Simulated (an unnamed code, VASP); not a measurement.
One calculation of H8N2O, two programs

```xyz
44
Lattice="8.8243 0.0000 0.0000 0.0000 4.4435 0.0000 0.0000 0.0000 8.7588" Properties=species:S:1:pos:R:3 pbc="T T T"
H     7.5312    1.1109    2.6304
H     7.3331    2.4451    4.3650
H     5.1845    2.5124    3.2376
H     5.0162    1.1109    5.1183
H     5.1845    4.1528    3.2376
H     7.3331    4.2202    4.3650
H     6.0167    1.1109    1.4990
H     0.1723    1.1109    3.7330
H     3.1191    1.1109    1.7490
H     1.6046    1.1109    2.8804
H     0.7724    2.5124    1.1418
H     2.9210    2.4451    0.0144
H     0.6040    1.1109    8.0199
H     4.5845    1.1109    0.6464
H     2.9210    4.2202    0.0144
H     0.7724    4.1528    1.1418
H     1.2931    3.3326    6.1284
H     1.4912    1.9984    4.3938
H     3.6398    1.9311    5.5212
H     8.6520    3.3326    5.0258
H     1.4912    0.2233    4.3938
H     3.6398    0.2907    5.5212
H     3.8081    3.3326    3.6405
H     2.8076    3.3326    7.2598
H     5.7052    3.3326    7.0098
H     5.9033    0.2233    8.7444
H     8.2203    3.3326    0.7389
H     7.2197    3.3326    5.8784
H     5.9033    1.9984    8.7444
H     4.2398    3.3326    8.1124
H     8.0519    0.2907    7.6170
H     8.0519    1.9311    7.6170
N     5.6154    1.1109    0.5446
N     1.2033    1.1109    3.8348
N     3.2089    3.3326    8.2142
N     7.6210    3.3326    4.9240
N     4.2180    1.1109    5.7601
N     8.6302    1.1109    7.3781
N     4.6063    3.3326    2.9987
N     0.1941    3.3326    1.3807
O     6.9985    1.1109    3.4498
O     2.5863    1.1109    0.9296
O     1.8259    3.3326    5.3090
O     6.2380    3.3326    7.8292
```

The cell comes from a database or a generator and needn't be the stable form of this composition.

Alike in both runs: task electric field gradients; functional RPBE; k mesh 3 × 5 × 3; occupations fermi-dirac, width 0.02 eV; no spin polarisation.

|  | VASP | unnamed code |
| --- | --- | --- |
| version | VASP 6.6.1 | unnamed code |
| potentials or method | VASP PAW PBE potentials, release 64 (H, N, O) | plane-wave PAW, scalar-relativistic |
| plane-wave cutoff (eV) | 520 | 420 |
| valence electrons in the cell | 96 | 96 |

```csv
,VASP,unnamed code,unnamed code less VASP
gap on the k mesh at the Fermi level (eV),4.15,4.15,+0.001
pressure (GPa),0.4,0.6,+0.20
largest component of the traceless stress (GPa),0.93,0.91,-0.026
rms of the force components (eV/Å),0.135,0.149,+0.0142
Vzz of the field gradient on the site that differs most (V/Å²),-79.0,-81.1,-2.11
```

Atom by atom the forces differ by 0.031 eV/Å (rms over components). With one functional, cell and mesh, what is left measures potentials, basis and numerics.

Caveats: the PAW data sets were made with another functional, which shifts forces and pressure a little (VASP); an odd mesh through Γ misses points on the zone boundary, where band edges often lie. As with any semilocal functional, this RPBE gap is likely too small.

Cost of the runs:

- unnamed code: 64 s of wall time on 1 thread of an Intel Xeon Platinum 8375C (Ice Lake), started by `dft run input.yaml --threads 1 --pin off --max-ram 2560MiB --backend cpu --events-out ev --progress --plain --runs-dir out`.

Each run was timed once on a host shared with other jobs, which can slow it. A time includes anything else that the run computed. The unnamed code was a development build. These times show the scale of the cost.
